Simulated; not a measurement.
How the vibrations of Sn change with volume

Computed with DFT PBEsol, scalar-relativistic, plane waves, PAW. Cutoff 420 eV, 12×12×12 k-points (Γ-centred), Fermi-Dirac smearing of 0.15 eV. No spin polarisation. Phonons by linear response, acoustic sum rule imposed.

Equilibrium structure at this level:
```
Sn
1.0
     0.00000    3.27149    3.27149
     3.27149    0.00000    3.27149
     3.27149    3.27149    0.00000
Sn
2
Direct
  0.50000 0.50000 0.50000
  0.75000 0.75000 0.75000
```

In a metal, frequencies depend on the k mesh and the smearing, soft modes most.

Cells at 0.98 and 1.02 times the equilibrium volume were relaxed in shape and atoms as far as symmetry leaves them free; γ = −d ln ν / d ln V, modes matched by rank.

Task: Give the optical frequencies at Γ (cm⁻¹) at the three volumes and the mode Grüneisen parameters.

Result:
| 0.98 V | V | 1.02 V | γ | degeneracy |
| --- | --- | --- | --- | --- |
| 187 | 182 | 177 | 1.33 | 3 |

Task: What pressures hold the two strained cells, and what bulk modulus follows?

Result: 0.87 GPa at 0.98 V and -0.78 GPa at 1.02 V, so B = −dP/d ln V ≈ 41 GPa.

Cost: 6 runs of about 2.2 core-minutes in all, on Arm Neoverse V2 (shared hosts).